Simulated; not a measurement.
**What DFT gives for ScRe₂**

```yaml
crystal:
  lattice:
    - [5.25667, 0.00000, 0.00000]
    - [-2.62833, 4.55241, 0.00000]
    - [0.00000, 0.00000, 8.56864]
  atoms:
    - { symbol: Re, position: [0.00000, 0.00000, 0.00000] }
    - { symbol: Re, position: [0.00000, 0.00000, 0.50000] }
    - { symbol: Sc, position: [0.33330, 0.66670, 0.06300] }
    - { symbol: Sc, position: [0.66660, 0.33330, 0.56300] }
    - { symbol: Sc, position: [0.33330, 0.66670, 0.43700] }
    - { symbol: Sc, position: [0.66670, 0.33340, 0.93700] }
    - { symbol: Re, position: [0.83300, 0.66600, 0.25000] }
    - { symbol: Re, position: [0.16700, 0.83300, 0.75000] }
    - { symbol: Re, position: [0.33400, 0.16700, 0.25000] }
    - { symbol: Re, position: [0.16700, 0.33400, 0.75000] }
    - { symbol: Re, position: [0.83300, 0.16700, 0.25000] }
    - { symbol: Re, position: [0.66600, 0.83300, 0.75000] }
```

Method: PBE, no spin polarisation; PAW, plane waves to 420 eV, 8×8×4 Γ-centred mesh, fermi-dirac occupations (width 0.1 eV), atoms fixed.

**Question.** Which atom feels the largest force, and which way?

**Answer.** The largest is on Re7 (and as large on other atoms): 1.75 eV/Å, components (0.00, -1.75, 0.00). It makes 30° with the line to a nearest neighbour, Re11 at 2.62 Å, pointing towards it.

**Question.** Is it stable against the elements?

**Answer.** -0.31 eV an atom against the elements' usual phases (free molecules for gases, crystals otherwise, with no correction for O₂ or N₂), so it is bound against them; other compounds may still compete. Relaxing would lower it.

**Question.** What do density and ELF say about some of the short contacts?

**Answer.** Re–Re at 2.62 Å: least valence density 0.53 e/Å³ and ELF 0.39 there. Sc–Re at 3.08 Å: least valence density 0.18 e/Å³ and ELF 0.16 there. Sc–Sc at 3.20 Å: least valence density 0.10 e/Å³ and ELF 0.10 there. These are pseudo-fields; inside the PAW spheres they differ from the all-electron ones.

**Question.** Is the cell too large or too small?

**Answer.** The pressure is 4.3 GPa (compression positive), so with the atoms held at these fractions the cell would first expand; the forces are large, so a full relaxation may end otherwise. The principal stresses 3.6, 3.6, 5.5 GPa differ, so its shape would change too.

**Question.** Metal or insulator?

**Answer.** It is a metal, with about 7.9 states/eV a cell as the mean within 0.25 eV of the Fermi level, mostly Re d (66 %) and Sc d (22 %).

Origin: a database entry at a rescaled volume. Caveats: atoms or cell far from equilibrium.

Time and hardware: the run behind this (12 atoms in its input) took 3.5 min of wall time on one thread (processor not recorded). The program was a development build.
